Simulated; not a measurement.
Relax this structure to zero stress and force, keeping its symmetry:

```cif
data_structure
_symmetry_space_group_name_H-M 'I4/mmm'
_symmetry_Int_Tables_number 139
_cell_length_a 3.9240
_cell_length_b 3.9240
_cell_length_c 10.4570
_cell_angle_alpha 90.000
_cell_angle_beta 90.000
_cell_angle_gamma 90.000
_cell_volume 161.01
loop_
_atom_site_label
_atom_site_type_symbol
_atom_site_symmetry_multiplicity
_atom_site_Wyckoff_symbol
_atom_site_fract_x
_atom_site_fract_y
_atom_site_fract_z
_atom_site_occupancy
Y1 Y 2 a 0.00000 0.00000 0.00000 1
Mn1 Mn 4 d 0.00000 0.50000 0.25000 1
Si1 Si 4 e 0.00000 0.00000 0.37500 1
```

Method: DFT PBE, scalar-relativistic, plane waves, PAW.

Plane waves to 420 eV, a k mesh through Γ of 12×12×12 on the computed 5-atom cell and Gaussian smearing (0.10 eV); collinear spin from starting moments 0 2 2 0 0 μB.

Question: What does it relax to?

Answer: The volume falls by 0.45 Å³/atom to 15.65 Å³/atom, and the energy falls by 9.7 meV/atom. The cell ends with a moment of 3.55 μB (only this magnetic start was tried). Final structure:
```yaml
crystal:
  lattice:
    - [-1.94451, 1.94451, 5.17291]
    - [1.94451, -1.94451, 5.17291]
    - [1.94451, 1.94451, -5.17291]
  atoms:
    - { symbol: Y, position: [0.00000, 0.00000, 0.00000] }
    - { symbol: Mn, position: [0.75000, 0.25000, 0.50000] }
    - { symbol: Mn, position: [0.25000, 0.75000, 0.50000] }
    - { symbol: Si, position: [0.37969, 0.37969, 0.00000] }
    - { symbol: Si, position: [0.62031, 0.62031, 0.00000] }
```

Only parallel moments were tried here.

Cost: a run of the PBE cell relaxation behind this (5 atoms in its input) took 11 min (wall time) on one thread of Intel Xeon at 2.5 GHz (Skylake/Cascade Lake), with a peak memory of 0.87 GiB. The command was `dft run input.yaml --threads 1 --pin off --max-ram 2560MiB --backend cpu --events-out ev --progress --plain --runs-dir out`. The host was shared with other jobs. The program was a development build.
